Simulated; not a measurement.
A plane-wave DFT run (scalar-relativistic PAW potentials unless the input names others): input and command.

```yaml
crystal:
  lattice:
    - [4.1388774191, 0.0, 0.0]
    - [-2.0694387096, 3.5843729881, 0.0]
    - [0.0, 0.0, 9.4077531056]
  atoms:
    - { symbol: Hg, position: [0.7101265002, 0.0, 0.6666666667] }
    - { symbol: Hg, position: [0.0, 0.7101265002, 0.3333333333] }
    - { symbol: Hg, position: [0.2898734998, 0.2898734998, 0.0] }
    - { symbol: S, position: [0.4998006935, 0.0, 0.1666666667] }
    - { symbol: S, position: [0.0, 0.4998006935, 0.8333333333] }
    - { symbol: S, position: [0.5001993065, 0.5001993065, 0.5] }
basis:
  ecutwfc: 420
kpoints:
  mp_grid: { grid: [7, 7, 3] }
hamiltonian:
  xc: pbesol
scf:
  occupations: { method: gaussian, width: 0.1 }
output:
  forces: true
  eigenvalues: true
  stress: true
```

```bash
dft run input.yaml --threads 1 --pin off --max-ram 3072MiB --backend cpu --events-out ev --progress --plain --runs-dir out
```

Abridged log:
```
Basis set: ecut = 420 eV, 2683 PW (Γ), exchange–correlation on 60×60×128 points (8 copies of the dense FFT grid, shifted against one another)
Bands: 47, of which v1, the nominal top of the filled ones, is band 39 counted from 1 (38 counted from 0)
Symmetry: 6 space group operations
k-points: 20 of 147 (time reversal used)
SCF iter   1: F=—  HF=-43659.792097 eV  |F-HF|=—  |Δ(HF+E_count)|=         —  Δρ=3.83e-3  dr2=3.09e-2  ethr=1.77e-3  ⟨swp⟩=7.0  Hψ=3651  notcnv=0  defer=1
SCF iter   2: F=—  HF=-43659.787379 eV  |F-HF|=—  |Δ(HF+E_count)|=   4.72e-3  Δρ=1.84e-3  dr2=6.92e-3  ethr=3.96e-5  ⟨swp⟩=2.4  Hψ=1548  notcnv=0  defer=1
SCF iter   3: F=—  HF=-43659.785730 eV  |F-HF|=—  |Δ(HF+E_count)|=   1.65e-3  Δρ=3.57e-4  dr2=1.95e-4  ethr=8.87e-6  ⟨swp⟩=2.0  Hψ=1410  notcnv=0
automatic band count: iteration 3 solves 46 bands in place of 47: the levels show a gap, and the empty bands left out lie too high to hold charge; the band table lists the bands solved (type scf.n_extra_bands for more)
SCF iter   4: F=—  HF=-43659.785783 eV  |F-HF|=—  |Δ(HF+E_count)|=   5.38e-5  Δρ=1.11e-4  dr2=2.75e-5  ethr=2.50e-7  ⟨swp⟩=2.0  Hψ=1184  notcnv=0
SCF iter   5: F=—  HF=-43659.785768 eV  |F-HF|=—  |Δ(HF+E_count)|=   1.58e-5  Δρ=2.66e-5  dr2=1.10e-6  ethr=3.53e-8  ⟨swp⟩=2.0  Hψ=1415  notcnv=0
SCF iter   6: F=-43659.785769 eV  HF=-43659.785769 eV  |F-HF|=2.08e-8  |Δ(HF+E_count)|=   1.43e-6  Δρ=7.31e-6  dr2=7.61e-8  ethr=1.28e-10  ⟨swp⟩=8.4  Hψ=3758  notcnv=0
SCF 1 converged in 6 iterations: F = -43659.785769 eV  dr2 = 7.61e-8
SCF converged after 6 iterations
Free energy (F): -43659.785769 eV
Harris-Foulkes:  -43659.785769 eV  (|F-HF|=2.08e-8)
Internal energy: -43659.785769 eV  (E = F + TS)
E sigma→0 (E₀):  -43659.785769 eV
Fermi energy:    9.629590 eV
--- Forces (eV/Å), atoms counted from 1 ---
  atom   1  Hg    -0.00032898     0.00000000     0.00000000
  atom   2  Hg     0.00016449    -0.00028491     0.00000000
  atom   3  Hg     0.00016449     0.00028491     0.00000000
  atom   4  S     -0.00062913     0.00000000     0.00000000
  atom   5  S      0.00031456    -0.00054484     0.00000000
  atom   6  S      0.00031456     0.00054484     0.00000000
--- Stress (GPa, compression-positive) ---
       -0.005206       0.000000       0.000000
        0.000000      -0.005206       0.000000
        0.000000       0.000000       0.004207
  P = ⅓ Tr σ = -0.0021 GPa (-0.021 kbar)
```

Apart from outputs and empty bands, the input differs from a reference run on usual settings in kpoints.mp_grid.grid: [9, 9, 4] → [7, 7, 3]; scf.occupations.width: 0.02 → 0.1. The reference, at the same geometry, gave pressure 0.00 GPa, largest force 0.001 eV/Å, gap on the mesh 1.23 eV. This run converged in 6 SCF iterations (reference: 6) with an energy at zero smearing 0.03 meV/atom below the reference's, pressure 0.00 GPa, largest force 0.001 eV/Å, gap on the mesh 1.23 eV. Its k mesh is looser than usual, yet energy, pressure and forces hardly moved.

Cost: of two timed runs behind this (inputs of 6 atoms), the shorter needed 3.2 s of wall time and the longer 25 s, on one thread of AMD EPYC 9R45 (Zen 5). Among them: PBEsol single point, 25 s. The hosts were shared, so the times are rough. The program was a development build.
